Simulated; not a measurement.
Input of a run:

input.yaml

```yaml
crystal:
  lattice:
    - [-2.7405479352, 2.7405479352, 3.938183685]
    - [2.7405479352, -2.7405479352, 3.938183685]
    - [2.7405479352, 2.7405479352, -3.938183685]
  atoms:
    - { symbol: Eu, position: [0.25, 0.75, 0.5], spin: 4.61 }
    - { symbol: Eu, position: [0.75, 0.25, 0.5], spin: 7.31 }
    - { symbol: Ti, position: [0.5, 0.5, 0.0], spin: 0.58 }
    - { symbol: Ti, position: [0.0, 0.0, 0.0], spin: -1.05 }
    - { symbol: O, position: [0.29206573, 0.20793427, 0.5] }
    - { symbol: O, position: [0.70793427, 0.79206573, 0.5] }
    - { symbol: O, position: [0.79206573, 0.29206573, 0.08413146] }
    - { symbol: O, position: [0.20793427, 0.70793427, 0.91586854] }
    - { symbol: O, position: [0.25, 0.25, 0.0] }
    - { symbol: O, position: [0.75, 0.75, 0.0] }
hamiltonian:
  xc: pbesol
  pseudopotentials: { kind: paw }
magnetization:
  spin_polarized: true
kpoints:
  mp_grid: { grid: [7, 7, 7] }
scf:
  occupations: { method: fermi_dirac, width: 0.05 }
output:
  forces: true
  stress: true
  eigenvalues: true
```

Potentials or basis: built-in PAW.

The run is started by

```console
$ dft run input.yaml --threads 4 --pin off --max-ram 11264MiB --backend cpu --events-out ev --progress --plain --runs-dir out
```

(1) Predict the absolute moment.

(2) Estimate the pressure.

Answers

(1) 13.84 μB per cell.

(2) -4.0 GPa.

Caveat: the pressure holds a Pulay correction of +0.7 GPa for the finite cutoff; spin-orbit coupling is left out, which moves the levels of the heavy elements; without U or exact exchange the f levels are misplaced, which can close gaps and shift moments and volumes; the PAW data sets come from PBE, with cores solved anew for the run's functional, which leaves a small shift of forces and pressure.

Cost: the PBEsol single point behind this (10 atoms in its input) took 26 s of wall time on 4 threads of Intel Xeon 6975P-C (Granite Rapids), with a peak memory of 1 GiB. The host was shared with other jobs. The program was a development build.
